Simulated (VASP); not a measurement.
# GeSe: single point with PBEsol

The system is GeSe.

```
CELL_PARAMETERS angstrom
0.00000 2.80845 2.85058
2.80845 0.00000 2.85058
2.80845 2.80845 0.00000
ATOMIC_POSITIONS crystal
Ge 0.00000 0.00000 0.00000
Se 0.50000 0.50000 0.50000
```

Measurements of this composition are mostly on another form, of space group No. 62.

The cell isn't the ideal one: strain +0.0150 x Voigt [0, 0, 1, 0, 0, 0], atoms carried along.

```json
{
 "Program": "VASP 6.6.1",
 "Task": "single point",
 "Functional": "PBEsol",
 "Potentials or basis": "VASP PAW PBE potentials, release 64 (Ge_d, Se)",
 "Cutoff": "520 eV",
 "k mesh": "10 × 10 × 10",
 "Occupations": "gaussian, width 0.03 eV",
 "Spin": "no spin polarisation",
 "Dipole correction": "no",
 "Further INCAR settings": "ALGO = Normal; EDIFF = 1e-06; NBANDS = 17"
}
```

| Property | Result |
| --- | --- |
| Pressure | -2.5 GPa |
| Band gap on the k mesh | 0.16 eV, direct |

Stress tensor (GPa, compression positive):
```
-1.82  0.00  0.00
 0.00 -1.82  0.00
 0.00  0.00 -3.96
```

Levels at points of the mesh, in eV from the valence-band top:
```
           k point  band 7  band 8  band 9  band 10  band 11  band 12  band 13  band 14
(0.00, 0.00, 0.00)   -5.52   -2.29   -2.29    -2.11     3.80     4.20     4.20     5.91
(0.50, 0.00, 0.00)   -9.41   -2.01   -1.97     0.00     0.16     0.65     0.71     9.27
(0.50, 0.50, 0.00)   -7.22   -6.25   -4.04    -4.04     2.84     5.63     5.63     6.68
(0.50, 0.00, 0.50)   -7.32   -6.28   -4.18    -3.98     2.79     5.35     5.76     6.94
```

Run time: 41 s on 1 thread of Intel(R) Xeon(R) Platinum 8488C (Sapphire Rapids) (shared host), peak memory 0.22 GiB.

Caveat: the PAW data sets were made with another functional, which shifts forces and pressure a little. A k mesh can miss the band edges.
